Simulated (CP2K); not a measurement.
Te2Pd (Merenskyite):

```
Te Pd
1.0
     4.03650    0.00000    0.00000
    -2.01825    3.49571    0.00000
     0.00000    0.00000    5.12620
Te Pd
2 1
Direct
  0.66667 0.33333 0.75000
  0.33333 0.66667 0.25000
  0.00000 0.00000 0.00000
```

Program: CP2K 2026.2. Alike in all runs: task band structure; no spin polarisation; cell as given; k mesh 8 × 8 × 5.

Task: Order these runs on this cell by their pressure, lowest first.
A. level LDA; potentials or basis GTH_POTENTIALS Te GTH-PADE-q6, Pd GTH-PADE-q18; TZVP-MOLOPT-PBE-GTH basis; smearing fermi-dirac 0.1 eV; EPS_DEFAULT 1.0E-10; NGRIDS 5; points a segment of the path (NPOINTS) 10; bands added on the path 4; CUTOFF of the grids 500 Ry
B. level r2SCAN; potentials or basis POTENTIAL_UZH Te GTH-SCAN-q6, Pd GTH-SCAN-q18; TZVP-MOLOPT-SCAN-GTH basis; smearing fermi-dirac 0.0259 eV; EPS_DEFAULT 1.0E-10; NGRIDS 4; points a segment of the path (NPOINTS) 8; bands added on the path 4; CUTOFF of the grids 675 Ry
C. level PBEsol; potentials or basis POTENTIAL_UZH Te GTH-PBE-q6, Pd GTH-PBE-q18; TZVP-MOLOPT-PBE-GTH basis; smearing fermi-dirac 0.05 eV; EPS_DEFAULT 1.0E-9; NGRIDS 4; points a segment of the path (NPOINTS) 8; bands added on the path 6; CUTOFF of the grids 500 Ry

Result: A (1.9 GPa), C (6.3 GPa), B (8.5 GPa).

Caveats: the basis of atomic orbitals isn't converged, which shifts pressures, moduli and gaps; the potentials were made for another functional, which shifts forces and pressure (some runs).

Wall-clock times with 3 atoms in the input: PBEsol band structure, 26 s; LDA band structure, 30 s; r2SCAN band structure, 83 s. They ran on one thread of Arm Neoverse V2. Launch command: `OMP_NUM_THREADS=1 cp2k.psmp -i te2pd_bands.inp -o te2pd_bands.out`. Each time covers all that its run computed. The hosts were shared, so the times are rough.
